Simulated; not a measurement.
**Sr₂HN: a line through a two-coordinate scan**

An exercise on one series of results from a longer session: the logs are not shown, and one member is left open.

Program: an electronic-structure code. Level of theory: DFT PBE, scalar-relativistic, plane waves, PAW. These are calculated values, not measurements.

1 further run of the same task is left out (set aside as unsound or not needed).

**The system as given**

The structure is trigonal, space group R-3m (No. 166). The conventional cell has a = 3.819 Å, b = 3.819 Å, c = 19.040 Å, α = 90.00°, β = 90.00°, γ = 120.00°. Sr (site symmetry 3m) has 3 N at 2.59 Å and 3 H at 2.85 Å as nearest neighbours. Around H (site symmetry -3m) lie 6 Sr at 2.85 Å. N (site symmetry -3m) is surrounded by 6 Sr at 2.59 Å.

Structure file:

```xyz
4
Lattice="1.9094 1.1024 6.3468 -1.9094 1.1024 6.3468 0.0000 -2.2048 6.3468" Properties=species:S:1:pos:R:3 pbc="T T T"
Sr    0.0000    0.0000   14.5003
Sr    0.0000    0.0000    4.5401
H     0.0000    0.0000    0.0000
N     0.0000    0.0000    9.5202
```

It goes back to an entry of the Materials Project, which need not be the stable form.

This cell was relaxed beforehand with the same method: volume 20.04 Å³/atom, gap on the mesh 1.91 eV.

**The scan**

The energy is mapped over two homogeneous strains (x along [1 0 0], y along [1 2 0], z along [0 0 1] of the conventional cell).

The axes are (1) strain +e along x and -e along y: 5 values from −15.0 %; (2) strain +e along z and -e/2 along x and y: 5 values from −15.0 %.

Nothing else is relaxed (fractional coordinates fixed). Energies count from the relaxed crystal. Points are written as (first, second).

Set-up of the first run:

input.yaml reads:

```yaml
crystal:
  lattice:
    - [1.7661914431, 1.3504282203, 5.3947948417]
    - [-1.7661914431, 1.3504282203, 5.3947948417]
    - [0.0, -2.7008564406, 5.3947948417]
  atoms:
    - { symbol: Sr, position: [0.7615542329, 0.7615542329, 0.7615542329] }
    - { symbol: Sr, position: [0.2384457671, 0.2384457671, 0.2384457671] }
    - { symbol: H, position: [0.0, 0.0, 0.0] }
    - { symbol: "N", position: [0.5, 0.5, 0.5] }
basis:
  ecutwfc: 520.0
kpoints:
  mp_grid: { grid: [9, 9, 9] }
hamiltonian:
  xc: pbe
scf:
  occupations: { method: gaussian, width: 0.05 }
output:
  forces: true
  stress: true
  eigenvalues: true
```

The run is started by

```bash
> dft run input.yaml --threads 1 --pin off --max-ram 2048MiB --backend cpu --events-out ev --progress --plain --runs-dir out
```

Steps of the session up to this table: Point (−15.0 %, −15.0 %); Point (−15.0 %, −7.5 %); Point (−15.0 %, 0.0 %); The run at (−15.0 %, 7.5 %); The run at (−15.0 %, 15.0 %).

One of the session's tables, all rows but one given; the rest of the session is left out.

```
strain +e along z and -e/2 along x and y (%)  energy (meV/atom)  slope (meV/atom per %)  pressure (GPa)  band gap on the k-mesh (eV)  largest force on an atom (eV/Å)
                                       −15.0                313                    −9.0            1.71                         1.10                             0.91
                                        −7.5                258                    −4.6            2.12                         0.87                             0.62
                                         0.0                  ?                       ?               ?                            ?                                ?
                                         7.5                335                    17.1            2.68                         0.00                             0.49
                                        15.0                515                    30.7            3.58                         0.00                             0.73
```

Estimate the missing values for strain +e along z and -e/2 along x and y (%) = 0.0.

Worked estimate for «energy (meV/atom)». A straight line through the neighbours (−7.5, 258) and (7.5, 335) gives 258 + (335 − 258) × (0.0 − −7.5) / (7.5 − −7.5) = 296; a parabola fitted to 4 rows on both sides gives 257.

As computed: energy (meV/atom): 255; slope (meV/atom per %): 4.5; pressure (GPa): 2.34; band gap on the k-mesh (eV): 0.39; largest force on an atom (eV/Å): 0.30. In «energy (meV/atom)» the line misses by +41 and the parabola by +2.

Energies count from the relaxed crystal. Slopes come from the forces (and the stress, where the cell changes), not from differences of energies.

To keep in mind: This is one cut through a surface in two coordinates; the map's lowest point lies off it. Spin polarisation is off in the runs that give these values; a magnetic solution could lie lower.

Cost: 7 timed runs behind this (inputs of 4 atoms) took 18 s to 7.4 min of wall time each (median 19 s), on one thread of Intel Xeon Platinum 8259CL (Skylake/Cascade Lake). For example: PBE single point (5 runs), 18 to 23 s each; PBE cell relaxation, 59 s. The times give a sense of scale, and aren't a controlled comparison. The hosts were shared, and the program was a development build.
